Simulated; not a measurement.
Pb: the effect of functional

Pb:

```xyz
2
Lattice="3.5030 0.0000 0.0000 -1.7515 3.0337 0.0000 0.0000 0.0000 5.6270" Properties=species:S:1:pos:R:3 pbc="T T T"
Pb    1.7515    1.0112    4.2203
Pb    0.0000    2.0225    1.4068
```

This isn't the form of Pb at room conditions, which is fcc.

The cell isn't the ideal one: volume scaled by 1.02.

Alike in all runs:

```yaml
Program: an electronic-structure code
Task: single point
Potentials_or_basis: all-electron LAPW, scalar-relativistic
Cutoff: 158 eV (chosen from the basis error)
Basis_error_allowed: 0.001 eV/atom
k_mesh: 9 × 9 × 5
Occupations: fermi-dirac, width 0.05 eV
Spin: no spin polarisation
```

| functional | pressure (GPa) |
| --- | --- |
| LDA | -1.4 |
| PBEsol | 0.1 |
| r2SCAN | ? |

Question: What does the run with functional r2SCAN give?

Answer: Pressure 1.8 GPa.

Time and hardware: 3 timed runs behind this (inputs of 2 atoms) took 22 to 30 s of wall time each, on one thread of Intel Xeon at 2.5 GHz (Skylake/Cascade Lake). The hosts were shared with other jobs. The program was a development build.
